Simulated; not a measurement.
# Response of HgTe to small distortions

```yaml
crystal:
  lattice:
    - [0.00000, 2.92150, 2.92150]
    - [2.92150, 0.00000, 2.92150]
    - [2.92150, 2.92150, 0.00000]
  atoms:
    - { symbol: Hg, position: [0.00000, 0.00000, 0.00000] }
    - { symbol: Te, position: [0.50000, 0.50000, 0.50000] }
```

Atoms are numbered in the order listed.

The cell comes from COD entry 1538296, which wasn't checked; take it as a given geometry.

No spin–orbit coupling, which matters for the heavy atoms here.

The calculation used DFT, PBE, all-electron PAW with datasets made for the crystal, scalar-relativistic.

The runs use a Γ-centred 10×10×10 k mesh, Fermi–Dirac smearing of 0.08 eV, cutoff 260 eV (chosen by the program for this cell), no spin polarisation.

The unchanged cell is at 10.35 GPa, so energy changes include a term −P ΔV where the volume moves.

In a metal, stresses and small energies carry noise from the k mesh.

x, y and z are the Cartesian axes of the cell as listed; fractional coordinates follow a strain, and an engineering shear is twice the off-diagonal strain component.

(1) One change gave: energy change +197 meV/atom; stress change (xx, yy, zz, yz, xz, xy) 12.64, 12.64, 4.75, 0.00, 0.00, 0.00 GPa, compression positive. Which change was it?
A. atom 1 (Hg) moved by (0.1414, 0.1414, 0.0000) Å
B. equal xy, yz and zx engineering shear strains of -2 %
C. equal xy, yz and zx engineering shear strains of -1 %
D. equal xy, yz and zx engineering shear strains of -3 %
E. equal xy, yz and zx engineering shear strains of +1 %
F. x and y strained by -4 %, z held
G. equal xy, yz and zx engineering shear strains of +3 %
H. equal xy, yz and zx engineering shear strains of +2 %
I. x and y strained by -2 %, z held

Results:

(1) F. For x and y strained by -2 %, z held: energy change +80 meV/atom; stress change (xx, yy, zz, yz, xz, xy) 5.57, 5.57, 2.12, 0.00, 0.00, 0.00 GPa, compression positive. For atom 1 (Hg) moved by (0.1414, 0.1414, 0.0000) Å: energy change +41 meV/atom; stress change (xx, yy, zz, yz, xz, xy) 1.78, 1.78, -0.26, 0.00, 0.00, -0.62 GPa, compression positive; change of the force on Hg1 (-0.590, -0.590, 0.000) eV/Å. For equal xy, yz and zx engineering shear strains of -2 %: energy change +2 meV/atom; stress change (xx, yy, zz, yz, xz, xy) 0.02, 0.02, 0.02, 0.32, 0.32, 0.32 GPa, compression positive. For equal xy, yz and zx engineering shear strains of +1 %: energy change under 1 meV/atom; stress change (xx, yy, zz, yz, xz, xy) 0.00, 0.00, 0.00, -0.17, -0.17, -0.17 GPa, compression positive. For equal xy, yz and zx engineering shear strains of +3 %: energy change +5 meV/atom; stress change (xx, yy, zz, yz, xz, xy) 0.04, 0.04, 0.04, -0.51, -0.51, -0.51 GPa, compression positive. For equal xy, yz and zx engineering shear strains of -3 %: energy change +5 meV/atom; stress change (xx, yy, zz, yz, xz, xy) 0.04, 0.04, 0.04, 0.48, 0.48, 0.48 GPa, compression positive. For equal xy, yz and zx engineering shear strains of -1 %: energy change under 1 meV/atom; stress change (xx, yy, zz, yz, xz, xy) 0.00, 0.00, 0.00, 0.16, 0.16, 0.16 GPa, compression positive. For equal xy, yz and zx engineering shear strains of +2 %: energy change +2 meV/atom; stress change (xx, yy, zz, yz, xz, xy) 0.02, 0.02, 0.02, -0.34, -0.34, -0.34 GPa, compression positive.

Time and hardware: 10 timed runs behind this (inputs of 2 atoms) needed 7.7 to 35 s of wall time each (median 12 s), on one thread of various Arm Neoverse and Intel Xeon processors (where recorded). Some hosts were shared with other jobs. The program was a development build.
